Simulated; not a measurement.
Crystal: Cd.

```
Cd
1.0
     2.97887    0.00000    0.00000
    -1.48944    2.57978    0.00000
     0.00000    0.00000    5.61765
Cd
2
Direct
  0.66667 0.33333 0.75000
  0.33333 0.66667 0.25000
```

Base run:

| Property | Result |
| --- | --- |
| Program | unnamed code |
| Functional | PBE |
| Potentials or basis | all-electron LAPW, scalar-relativistic |
| Cutoff | 224 eV (chosen from the basis error) |
| Basis error allowed | 0.001 eV/atom |
| k mesh | 10 × 10 × 5 |
| Occupations | fermi-dirac, width 0.05 eV |
| Spin | no spin polarisation |

Its results: pressure 2.9 GPa.

Problem. The run is repeated on the same cell with these changes: functional from PBE to r2SCAN. What comes out?

Solution. Pressure 0.5 GPa.

Of two timed runs behind this (inputs of 2 atoms), the shorter took 13 s of wall time and the longer 16 s, on one thread of Arm Neoverse V2. The hosts were shared, and the program was a development build.
